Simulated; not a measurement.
## CaF2 (Fluorite): the effect of functional

CaF2 (Fluorite):

```
CELL_PARAMETERS angstrom
0.00000 2.69409 2.69409
2.69409 0.00000 2.69409
2.69409 2.69409 0.00000
ATOMIC_POSITIONS crystal
Ca 0.00000 0.00000 0.00000
F 0.75000 0.75000 0.75000
F 0.25000 0.25000 0.25000
```

The cell isn't the ideal one: volume scaled by 0.96.

Alike in all runs:

| Quantity | Value |
| --- | --- |
| Program | unnamed code |
| Task | single point |
| Potentials or basis | all-electron LAPW, scalar-relativistic |
| Cutoff | 246 eV (chosen from the basis error) |
| Basis error allowed | 0.002 eV/atom |
| k mesh | 8 × 8 × 8 |
| Occupations | fermi-dirac, width 0.05 eV |
| Spin | no spin polarisation |

```tsv
functional	gap on the mesh (eV)	pressure (GPa)
LDA	7.15	-3.2
PBEsol	?	?
r2SCAN	8.20	2.7
```

Problem. What does the run with functional PBEsol give?

Solution. gap on the mesh 7.34 eV; pressure 1.6 GPa.

A k mesh can miss the band edges.

Wall times with 3 atoms in the input: LDA single point, 2.8 s; PBEsol single point, 3 s; r2SCAN single point, 3.7 s. They ran on 2 threads of Arm Neoverse V2. This isn't a like-for-like benchmark. The hosts were shared with other jobs. The program was a development build.
